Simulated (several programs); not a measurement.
# Many methods on one cell: Cs2O (R-3m)

A 3-atom cell of Cs2O started from a crystallographic database, relaxed with r2SCAN in the unnamed code, was computed with several methods. Space group R-3m (No. 166), trigonal; a = 4.188 Å, c = 20.270 Å in the conventional setting, 34.21 Å³ an atom. Cs is surrounded by 3 O at 2.85 Å; O is surrounded by 6 Cs at 2.85 Å. Calculated for a static, non-magnetic cell.

```
CELL_PARAMETERS angstrom
2.09383 1.20887 6.75678
-2.09383 1.20887 6.75678
0.00000 -2.41774 6.75678
ATOMIC_POSITIONS crystal
Cs 0.25884 0.25884 0.25884
Cs 0.74116 0.74116 0.74116
O 0.00000 0.00000 0.00000
```

Gaps and times are for a single point on this cell; volume and bulk modulus come from each method's own relaxation or energy curve at fixed shape, which is too stiff where a cell has free coordinates or axes. Times are rough, from shared hosts (Arm Neoverse V1; Intel Xeon Platinum 8375C CPU @ 2.90GHz; NVIDIA H100 80GB HBM3), and each method has its own mesh and cell size. A dagger marks a closed or tiny gap in a crystal that DFT finds insulating: a failure of the method or a wrong SCF state. A double dagger marks a value from a curve with shape and coordinates held. PM6 (MOPAC), PM7 (MOPAC) treat a cluster of cells at its zone centre, which samples few k points: where these miss a band edge, the gap comes out too large for that reason alone. Gaps from k meshes are read at a limited set of points (mesh, symmetry points, PBE's band edges), so each method's own least gap may be somewhat smaller. xTB and the PM methods were fitted mostly to molecules, and can miss a solid's gap by electronvolts. Minimal bases can be far off for gaps. Times of the plane-wave ladder aren't listed, since it ran on unlike processors and cards. GLLB-SC's gap includes the derivative discontinuity. G0W0 is at finite bands, cutoff and mesh. d marks a direct gap, i an indirect one (no mark: not told apart), a dash a value that wasn't computed or didn't pass its checks.

```csv
method,kind,gap (eV),own volume (Å³/atom),bulk modulus (GPa),atoms computed,processor time
PBEsol,semilocal,–,34.16,–,3,–
light PBE (260 eV and a coarse mesh),light plane-wave,0.93 i,–,–,3,1.4 s
PM6 (MOPAC),semi-empirical,6.11,–,–,cluster,–
LDA,semilocal,0.80 i,–,–,3,–
PBE,semilocal,0.98 i,–,–,3,–
r2SCAN,semilocal,1.32 i,34.21,23‡,3,–
PM7 (MOPAC),semi-empirical,3.01,–,–,cluster,–
PBE+SOC,semilocal,0.97 i,–,–,3,–
PBE/SZV (CP2K),small basis,overlap 0.24†,–,–,3,–
G0W0@PBE (180 eV screening cutoff),many-body,1.62,–,–,3,–
PBE/DZVP (CP2K),small basis,0.82 i,35.99‡,19‡,3,–
GLLB-SC (GPAW),model potential,3.71,–,–,3,–
G0W0@r2SCAN (260 eV screening cutoff),many-body,1.79,–,–,3,–
```

Against r2SCAN (1.32 eV) and with closed or daggered gaps left aside, the nearest gap at the points sampled is that of G0W0@PBE (180 eV screening cutoff) (+0.30 eV) and the farthest that of PM6 (MOPAC) (+4.79 eV). r2SCAN is only a yardstick of convenience: semilocal gaps usually lie below measured ones, which GLLB-SC and hybrids aim to mend.

Volumes against r2SCAN's: PBEsol -0.1 %.

Runs without a result: GFN1-xTB (tblite) (single point), GFN2-xTB (tblite) (single point), PBE/single zeta (GPAW) (single point, out of time).


Only the rows marked +SOC include spin-orbit coupling.
